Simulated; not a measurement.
# Mg2Ge (Fm-3m): a series of runs

One crystal, Mg2Ge, is run at these levels: PBE; tasks: single point, equation of state.

Program: an electronic-structure code. These are calculated values, not measurements. Logs are shortened: lines on timing, memory, paths and dates and some standing lists are left out, and cuts for length are marked.

## (1) Starting point

The structure is cubic, space group Fm-3m (No. 225). Conventional cell: a = 6.378 Å, b = 6.378 Å, c = 6.378 Å, α = 90.00°, β = 90.00°, γ = 90.00°. Ge (site symmetry m-3m) has 8 Mg at 2.76 Å as nearest neighbours. Around Mg (site symmetry -43m) lie 4 Ge at 2.76 Å.

## (2) Single point, PBE, 20.32 Å³/atom (volume scaled by 0.94)

File input.yaml:

```yaml
crystal:
  lattice:
    - [0.0, 3.1239001007, 3.1239001007]
    - [3.1239001007, 0.0, 3.1239001007]
    - [3.1239001007, 3.1239001007, 0.0]
  atoms:
    - { symbol: Ge, position: [0.0, 0.0, 0.0] }
    - { symbol: Mg, position: [0.75, 0.75, 0.75] }
    - { symbol: Mg, position: [0.25, 0.25, 0.25] }
hamiltonian:
  xc: pbe
  pseudopotentials: { kind: paw }
kpoints:
  mp_grid: { grid: [7, 7, 7] }
scf:
  occupations: { method: fermi_dirac, width: 0.05 }
output:
  forces: true
  stress: true
  eigenvalues: true
```

Potentials or basis: built-in PAW.

Started as:

```console
$ dft run input.yaml --threads 2 --pin off --max-ram 5632MiB --backend cpu --events-out ev --progress --plain --runs-dir out
```

The program printed:

```text
Warning: RAYON_NUM_THREADS=2 ignored (pool sized by the plan → 2); use --threads N
Engine: dft, aarch64-unknown-linux-gnu
Pseudopotentials: kind: paw
Pseudopotential: Ge, paw, valence charge 14, recommended cutoff 420 eV (normal), Ge.paw
Pseudopotential: Mg, paw, valence charge 10, recommended cutoff 420 eV (normal), Mg.paw
Functional definition: PBE
  parameter kappa = 0.804
  parameter beta = 0.06672455060314922
  exchange = pbe_x(kappa = kappa, mu = beta*pi^2/3)
  correlation = pbe_c(beta = beta)
Crystal: 3 atoms, lattice volume = 60.971 Å³
Basis set: ecut = 420 eV, 1243 PW (Γ), exchange–correlation on 60×60×60 points (8 copies of the dense FFT grid, shifted against one another)
Bands: 21, of which v1, the nominal top of the filled ones, is band 17 counted from 1 (16 counted from 0)
Symmetry: 48 space group operations
Space group: Fm-3m (ITA 225), of the structure as read, at distance tolerance 3.9e-5 Å
k-points: 20 of 343
Non-local potential: Ge, projectors of the file, l = 0: 2, l = 1: 2, l = 2: 3, l = 3: 1
Non-local potential: Mg, projectors of the file, l = 0: 3, l = 1: 2, l = 2: 1
PAW form: soft (Blöchl's): semilocal exchange-correlation on the pseudo side does not see the compensation charge
PAW one-centre angular grid: Ge, 590 points (default); XC on 64 Gauss nodes
PAW one-centre angular grid: Mg, 110 points (default); XC on 64 Gauss nodes
Initial density: superposition of atomic densities (neutral atoms: chi_scale 0, normalization atom), corrected by the library's trained network
Initial wavefunctions: pseudopotential atomic-orbital guess
Functional: x = pbe(κ = 0.804, μ = 0.2195149727645171), c = pbe(β = 0.06672455060314922)
SCF iter   1: F=—  HF=-8143.341532 eV  |F-HF|=—  |Δ(HF+E_count)|=         —  Δρ=4.48e-3  dr2=2.99e-2  ethr=1.77e-3  ⟨swp⟩=6.0  Hψ=1847  notcnv=0
preconditioner: auto → none  [insulator: Δε(μ)=0.155 eV  Ē_g=7.664 eV  σ=0.050 eV  W_gap=0.64  n_scr=14 (ndim 8)  ℏωp=13.5 eV  f_vac=0.035  D(μ)=0.17/eV (n_scr^D=0)  ε∞_Penn≈4.1]
SCF iter   2: F=—  HF=-8143.333121 eV  |F-HF|=—  |Δ(HF+E_count)|=   8.41e-3  Δρ=1.40e-3  dr2=9.52e-4  ethr=8.80e-5  ⟨swp⟩=2.1  Hψ=759  notcnv=0
SCF iter   3: F=—  HF=-8143.332914 eV  |F-HF|=—  |Δ(HF+E_count)|=   2.07e-4  Δρ=7.68e-4  dr2=2.51e-4  ethr=2.80e-6  ⟨swp⟩=2.1  Hψ=710  notcnv=0
SCF iter   4: F=—  HF=-8143.332961 eV  |F-HF|=—  |Δ(HF+E_count)|=   4.66e-5  Δρ=1.90e-4  dr2=1.74e-5  ethr=7.37e-7  ⟨swp⟩=2.0  Hψ=545  notcnv=0
SCF iter   5: F=—  HF=-8143.332954 eV  |F-HF|=—  |Δ(HF+E_count)|=   6.98e-6  Δρ=1.68e-5  dr2=1.16e-7  ethr=5.11e-8  ⟨swp⟩=2.0  Hψ=557  notcnv=0
SCF iter   6: F=-8143.332954 eV  HF=-8143.332954 eV  |F-HF|=1.64e-8  |Δ(HF+E_count)|=   1.13e-7  Δρ=5.68e-6  dr2=1.27e-8  ethr=2.94e-10  ⟨swp⟩=5.5  Hψ=1799  notcnv=0
SCF 1 converged in 6 iterations: F = -8143.332954 eV  dr2 = 1.27e-8
SCF converged after 6 iterations
Free energy (F): -8143.332954 eV
Harris-Foulkes:  -8143.332954 eV  (|F-HF|=1.64e-8)
Internal energy: -8143.331986 eV  (E = F + TS)
E sigma→0 (E₀):  -8143.332470 eV
Entropy (-TS):   -0.000968 eV (-0.323 meV/atom)
Fermi energy:    7.627252 eV
--- Per-component energies (eV) ---
  E_band       = -829.317024
  E_kinetic    = 265.328247
  E_local      = -5641.660850  (includes V_loc(G=0)·N_el)
  E_nonlocal   = 609.572001
  E_hartree    = 2223.850789
  E_xc         = -134.915621
  E_vxc        = -141.313475  (∫ρ·V_xc dr)
  E_paw        = -2604.573524  (= ΣΔE_a)
  E_vpaw       = -368.948875  (= ΣTr[D̂ρ^β])
  E_aug_tail   = 0.000306  (compensation charges beyond the density's cutoff)
  E_ewald      = -2860.933333
  E_smearing   = -0.000968  (= −TS)
  E_closure    = -0.000000  (closes the sum)
  Σ components = -8143.332954   (vs F -8143.332954, Δ=0.00e0)
--- Forces (eV/Å), atoms counted from 1 ---
  atom   1  Ge    -0.00000000     0.00000000     0.00000000
  atom   2  Mg     0.00000000     0.00000000     0.00000000
  atom   3  Mg     0.00000000    -0.00000000    -0.00000000
  max |Σ_I F_I| component: 2.13e-16 eV/Å
--- Stress (GPa, compression-positive) ---
        4.816672       0.000000       0.000000
        0.000000       4.816672       0.000000
        0.000000      -0.000000       4.816672
  P = ⅓ Tr σ = 4.8167 GPa (48.167 kbar)
--- Band table (eV; the first three rows and the last of 20) ---
  k-point 0: bands = ["-68.4306", "-68.4267", "-35.1917", "-35.1917", "-35.1917", "-35.1740", "-35.1740", "-35.1740", "-16.1042", "-16.1042", "-16.1042", "-16.0839", "-16.0839", "-2.5024", "7.5274", "7.5274", "7.5274", "8.9434", "10.4935", "10.4935", "10.4935"]
  k-point 1: bands = ["-68.4304", "-68.4269", "-35.1909", "-35.1909", "-35.1909", "-35.1750", "-35.1749", "-35.1749", "-16.1042", "-16.1039", "-16.1039", "-16.0838", "-16.0838", "-2.3207", "5.9327", "7.3256", "7.3256", "9.4666", "10.8422", "10.8422", "11.2785"]
  k-point 2: bands = ["-68.4299", "-68.4274", "-35.1887", "-35.1884", "-35.1884", "-35.1777", "-35.1774", "-35.1774", "-16.1043", "-16.1034", "-16.1034", "-16.0837", "-16.0837", "-1.8239", "4.0031", "6.9958", "6.9958", "9.1143", "10.8141", "10.8141", "12.8248"]
  k-point 19: bands = ["-68.4287", "-68.4286", "-35.1954", "-35.1938", "-35.1856", "-35.1806", "-35.1725", "-35.1711", "-16.1042", "-16.1033", "-16.1016", "-16.0842", "-16.0830", "-0.6574", "3.5695", "3.7216", "5.1572", "9.5534", "11.3755", "12.0530", "12.3185"]
```

Run time: 1.4 s. Hardware: 2 threads of Arm Neoverse N1, shared host; peak memory 0.3 GiB.

What came out:

- Free energy: -8143.3330 eV
- Pressure: 4.8 GPa
- Band gap on the k mesh: 0.23 eV, indirect (least direct gap 1.42 eV)

Caveat: odd divisions of the mesh miss points on the zone boundary, where band edges often lie, so the gap on the mesh can be too wide.

## (3) Single point, PBE, 20.76 Å³/atom (volume scaled by 0.96)

input.yaml, as its differences from that of step 2:

```diff
@@ -2,5 +2,5 @@
   lattice:
-    - [0.0, 3.1239001007, 3.1239001007]
-    - [3.1239001007, 0.0, 3.1239001007]
-    - [3.1239001007, 3.1239001007, 0.0]
+    - [0.0, 3.145900122, 3.145900122]
+    - [3.145900122, 0.0, 3.145900122]
+    - [3.145900122, 3.145900122, 0.0]
   atoms:
```

Potentials or basis: built-in PAW.

Started as:

```console
$ dft run input.yaml --threads 2 --pin off --max-ram 5632MiB --backend cpu --events-out ev --progress --plain --runs-dir out
```

It took 1.4 s on 2 threads of Arm Neoverse N1, shared host; peak memory 0.31 GiB.

The run converged. Its results:

* Free energy: -8143.3662 eV
* Pressure: 3.4 GPa
* Band gap on the k mesh: 0.25 eV, indirect (least direct gap 1.29 eV)

Caveat: odd divisions of the mesh miss points on the zone boundary, where band edges often lie, so the gap on the mesh can be too wide.

## (4) Single point, PBE, 21.19 Å³/atom (volume scaled by 0.98)

input.yaml, as its differences from that of step 3:

```diff
@@ -2,5 +2,5 @@
   lattice:
-    - [0.0, 3.145900122, 3.145900122]
-    - [3.145900122, 0.0, 3.145900122]
-    - [3.145900122, 3.145900122, 0.0]
+    - [0.0, 3.1675966705, 3.1675966705]
+    - [3.1675966705, 0.0, 3.1675966705]
+    - [3.1675966705, 3.1675966705, 0.0]
   atoms:
```

Started as:

```console
$ dft run input.yaml --threads 2 --pin off --max-ram 5632MiB --backend cpu --events-out ev --progress --plain --runs-dir out
```

It took 1.4 s on 2 threads of Arm Neoverse N1, shared host; peak memory 0.3 GiB.

The run converged. Its results:

```yaml
Free_energy: -8143.3887 eV
Pressure: 2.2 GPa
Band_gap_on_the_k_mesh: 0.26 eV, indirect (least direct gap 1.18 eV)
```

Caveat: odd divisions of the mesh miss points on the zone boundary, where band edges often lie, so the gap on the mesh can be too wide.

## (5) Single point, PBE, 21.62 Å³/atom

input.yaml, as its differences from that of step 4:

```diff
@@ -2,5 +2,5 @@
   lattice:
-    - [0.0, 3.1675966705, 3.1675966705]
-    - [3.1675966705, 0.0, 3.1675966705]
-    - [3.1675966705, 3.1675966705, 0.0]
+    - [0.0, 3.189, 3.189]
+    - [3.189, 0.0, 3.189]
+    - [3.189, 3.189, 0.0]
   atoms:
```

Started as:

```console
$ dft run input.yaml --threads 2 --pin off --max-ram 5632MiB --backend cpu --events-out ev --progress --plain --runs-dir out
```

It took 1.4 s on 2 threads of Arm Neoverse N1, shared host; peak memory 0.31 GiB.

The run converged. Its results:

* Free energy: -8143.4015 eV
* Pressure: 1.0 GPa
* Band gap on the k mesh: 0.28 eV, indirect (least direct gap 1.06 eV)

Caveat: odd divisions of the mesh miss points on the zone boundary, where band edges often lie, so the gap on the mesh can be too wide.

## (6) Single point, PBE, 22.05 Å³/atom (volume scaled by 1.02)

input.yaml, as its differences from that of step 5:

```diff
@@ -2,5 +2,5 @@
   lattice:
-    - [0.0, 3.189, 3.189]
-    - [3.189, 0.0, 3.189]
-    - [3.189, 3.189, 0.0]
+    - [0.0, 3.2101198208, 3.2101198208]
+    - [3.2101198208, 0.0, 3.2101198208]
+    - [3.2101198208, 3.2101198208, 0.0]
   atoms:
@@ -20 +20,5 @@
   eigenvalues: true
+  write_density: true
+  write_potential: true
+  elf: true
+  volumetric_format: npy
```

Potentials or basis: built-in PAW.

Started as:

```console
$ dft run input.yaml --threads 2 --pin off --max-ram 5632MiB --backend cpu --events-out ev --progress --plain --runs-dir out
```

Run time: 2 s. Hardware: 2 threads of Arm Neoverse N1, shared host; peak memory 0.32 GiB.

Results (log left out):

```
Free energy            : -8143.4056 eV
Pressure               : 0.0 GPa
Band gap on the k mesh : 0.30 eV, indirect (least direct gap 0.95 eV)
```

Caveat: odd divisions of the mesh miss points on the zone boundary, where band edges often lie, so the gap on the mesh can be too wide.

## (7) Single point, PBE, 22.49 Å³/atom (volume scaled by 1.04)

input.yaml, as its differences from that of step 6:

```diff
@@ -2,5 +2,5 @@
   lattice:
-    - [0.0, 3.2101198208, 3.2101198208]
-    - [3.2101198208, 0.0, 3.2101198208]
-    - [3.2101198208, 3.2101198208, 0.0]
+    - [0.0, 3.2309653388, 3.2309653388]
+    - [3.2309653388, 0.0, 3.2309653388]
+    - [3.2309653388, 3.2309653388, 0.0]
   atoms:
@@ -20,5 +20 @@
   eigenvalues: true
-  write_density: true
-  write_potential: true
-  elf: true
-  volumetric_format: npy
```

Started as:

```console
$ dft run input.yaml --threads 2 --pin off --max-ram 5632MiB --backend cpu --events-out ev --progress --plain --runs-dir out
```

Wall time 1.5 s (2 threads of Arm Neoverse N1, shared host); peak memory 0.31 GiB.

It converged, with:

| Property | Result |
| --- | --- |
| Free energy | -8143.4017 eV |
| Pressure | -0.9 GPa |
| Band gap on the k mesh | 0.31 eV, indirect (least direct gap 0.84 eV) |

Caveat: odd divisions of the mesh miss points on the zone boundary, where band edges often lie, so the gap on the mesh can be too wide.

## (8) Single point, PBE, 22.92 Å³/atom (volume scaled by 1.06)

input.yaml, as its differences from that of step 7:

```diff
@@ -2,5 +2,5 @@
   lattice:
-    - [0.0, 3.2309653388, 3.2309653388]
-    - [3.2309653388, 0.0, 3.2309653388]
-    - [3.2309653388, 3.2309653388, 0.0]
+    - [0.0, 3.2515452907, 3.2515452907]
+    - [3.2515452907, 0.0, 3.2515452907]
+    - [3.2515452907, 3.2515452907, 0.0]
   atoms:
```

Started as:

```console
$ dft run input.yaml --threads 2 --pin off --max-ram 5632MiB --backend cpu --events-out ev --progress --plain --runs-dir out
```

Run time: 1.5 s. Hardware: 2 threads of Arm Neoverse N1, shared host; peak memory 0.32 GiB.

It converged, with:

```yaml
Free_energy: -8143.3906 eV
Pressure: -1.8 GPa
Band_gap_on_the_k_mesh: 0.32 eV, indirect (least direct gap 0.74 eV)
```

Caveat: odd divisions of the mesh miss points on the zone boundary, where band edges often lie, so the gap on the mesh can be too wide.

## (9) Equation of state, PBE

Potentials or basis: built-in PAW.

This step only gathers the single runs of the series.

What came out:

- Equilibrium volume: 22.05 Å³/atom
- Bulk modulus: 50 GPa
- Pressure derivative of the bulk modulus: 4.1

Energy against volume, from the lowest point:
| volume (Å³/atom) | energy (meV/atom) |
| --- | --- |
| 20.324 | 24.21 |
| 20.756 | 13.12 |
| 21.188 | 5.62 |
| 21.621 | 1.35 |
| 22.053 | 0.00 |
| 22.486 | 1.29 |
| 22.918 | 4.98 |

PBE usually gives volumes a little too large and moduli too small. Zero-point motion and thermal expansion aren't in these numbers.
